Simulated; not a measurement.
**KH3O2 — ¹⁷O NMR of the central transition**

Cell: a computed structure from the Materials Project (it need not be an observed phase), atoms as given.

```
K H O
1.0
     5.78099    0.00000    0.00000
     0.00000    5.69184    0.00000
    -2.66583    0.00000    7.41039
K H O
4 12 8
Direct
  0.69960 0.75509 0.42339
  0.30040 0.25509 0.07661
  0.30040 0.24491 0.57661
  0.69960 0.74491 0.92339
  0.98655 0.97546 0.24677
  0.01345 0.47546 0.25323
  0.01345 0.02454 0.75323
  0.98655 0.52454 0.74677
  0.22925 0.71063 0.15392
  0.77075 0.21063 0.34608
  0.77075 0.28937 0.84608
  0.22925 0.78937 0.65392
  0.22904 0.70309 0.45853
  0.22904 0.79691 0.95853
  0.77096 0.29691 0.54147
  0.77096 0.20309 0.04147
  0.65688 0.24386 0.91483
  0.94450 0.14157 0.23740
  0.94450 0.35843 0.73740
  0.05550 0.85843 0.76260
  0.34312 0.75614 0.08517
  0.65688 0.25614 0.41483
  0.34312 0.74386 0.58517
  0.05550 0.64157 0.26260
```

Atoms are numbered from 1 in the order listed; like atoms form one site, named after its first atom.

Level of theory: DFT, r2SCAN, plane waves and PAW, scalar-relativistic, 500 eV cutoff, Γ-centred 4×4×3 k-points, Fermi–Dirac smearing 0.02 eV.

¹⁷O has I = 5/2 and Q = -25.58 mb (Pyykkö 2018); at 14.1 T its Larmor frequency is ν₀ = 81.4 MHz. Only the quadrupole interaction is simulated: positions count from each site's isotropic chemical shift, and shift anisotropy, dipolar and J coupling are left out.

Task: Simulate the second-order pattern (static powder, Gaussian broadening 1 kHz) of site O17 (2 H at 1.02 Å, angle 105°; also 4 K at 2.76–2.86 Å).

Result: The calculation gives C_Q = 6.35 MHz and η = 0.90, so ν_Q = 0.953 MHz and the centre of gravity lies at -46.4 ppm (-3.78 kHz).

```tsv
offset (kHz)	height
-20.44	0
-19.07	10
-17.70	27
-16.33	29
-14.97	30
-13.60	32
-12.23	34
-10.86	36
-9.50	38
-8.13	41
-6.76	45
-5.40	50
-4.03	57
-2.66	68
-1.29	93
0.07	100
1.44	93
2.81	48
4.18	32
5.54	29
6.91	26
8.28	24
9.65	9
11.01	0
```

Timing: a run of the calculation behind this (24 atoms in its input) needed 52 s of wall time on one thread of Intel Xeon Platinum 8375C (Ice Lake). Command: `dft run input.yaml --threads 1 --pin off --max-ram 2560MiB --backend cpu --events-out ev --progress --plain --runs-dir out`. The host was shared with other jobs. The program was a development build.
